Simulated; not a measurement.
Relaxing Rb$_{2}$Te

The calculation used an electronic-structure code, DFT PBEsol, scalar-relativistic, plane waves, PAW. Run with 420 eV cutoff, 6×6×4 k-mesh, Gaussian smearing of 0.02 eV, no spin polarisation.

What was changed: biaxial strain in the a-b plane, c and atoms relaxed: -1.5 %.

Command:

```bash
dft run input.yaml --threads 1 --pin off --max-ram 1331MiB --backend cpu --events-out ev --progress --plain --runs-dir out
```

Input:

```yaml
crystal:
  lattice:
    - [4.1497083173, 4.1497083173, 0.0]
    - [-4.1497083173, 4.1497083173, 0.0]
    - [0.0, 0.0, 8.5016359231]
  atoms:
    - { symbol: Rb, position: [0.0, 0.5, 0.75] }
    - { symbol: Rb, position: [0.5, 0.0, 0.75] }
    - { symbol: Rb, position: [0.5, 0.0, 0.25] }
    - { symbol: Rb, position: [0.0, 0.5, 0.25] }
    - { symbol: Te, position: [0.0, 0.0, 0.0] }
    - { symbol: Te, position: [0.5, 0.5, 0.5] }
basis:
  ecutwfc: 420
kpoints:
  mp_grid: { grid: [6, 6, 4] }
hamiltonian:
  xc: pbesol
scf:
  occupations: { method: gaussian, width: 0.02 }
output:
  forces: true
  stress: true
  eigenvalues: true
relax:
  adjacent_minimum: "off"
  f_tol: 0.008
  max_steps: 40
  cell: { stress_tol: 0.015, fix: [a, b, gamma] }
```

F is the free energy. Steps run on the plane waves of an earlier cell, but the last one, and at times one on the way, on a freshly chosen basis, so a repeated geometry can differ a little in energy. The held parts of the cell keep their stress, so P needn't end at zero.

Steps:

| step | F − F(1) (eV) | largest force component (eV/Å) | V (Å³/atom) | P (GPa) |
| --- | --- | --- | --- | --- |
| 1 | 0.0000 | 0.000 | 48.800 | 0.31 |
| 2 | -0.0003 | 0.000 | 48.892 | 0.29 |
| 3 | -0.0004 | 0.000 | 49.037 | 0.24 |
| 4 | -0.0005 | 0.000 | 49.037 | 0.24 |

Relaxed structure:

```cif
data_structure
_symmetry_space_group_name_H-M 'P 1'
_symmetry_Int_Tables_number 1
_cell_length_a 5.8686
_cell_length_b 5.8686
_cell_length_c 8.5431
_cell_angle_alpha 90.000
_cell_angle_beta 90.000
_cell_angle_gamma 90.000
_cell_volume 294.22
loop_
_atom_site_label
_atom_site_type_symbol
_atom_site_fract_x
_atom_site_fract_y
_atom_site_fract_z
_atom_site_occupancy
Rb1 Rb 0.00000 0.50000 0.75000 1
Rb2 Rb 0.50000 0.00000 0.75000 1
Rb3 Rb 0.50000 0.00000 0.25000 1
Rb4 Rb 0.00000 0.50000 0.25000 1
Te1 Te 0.00000 0.00000 0.00000 1
Te2 Te 0.50000 0.50000 0.50000 1
```

It takes space group I4/mmm (No. 139, tetragonal). The conventional cell has a = 5.869 Å, b = 5.869 Å, c = 8.543 Å, α = 90.00°, β = 90.00°, γ = 90.00°. Around Rb (site symmetry -4m2) lie 4 Te at 3.63 Å and 6 Rb at 4.15 to 4.27 Å. Te (site symmetry 4/mmm) has 8 Rb at 3.63 Å as nearest neighbours.

The run converged. The run took of the order of 30 core-seconds.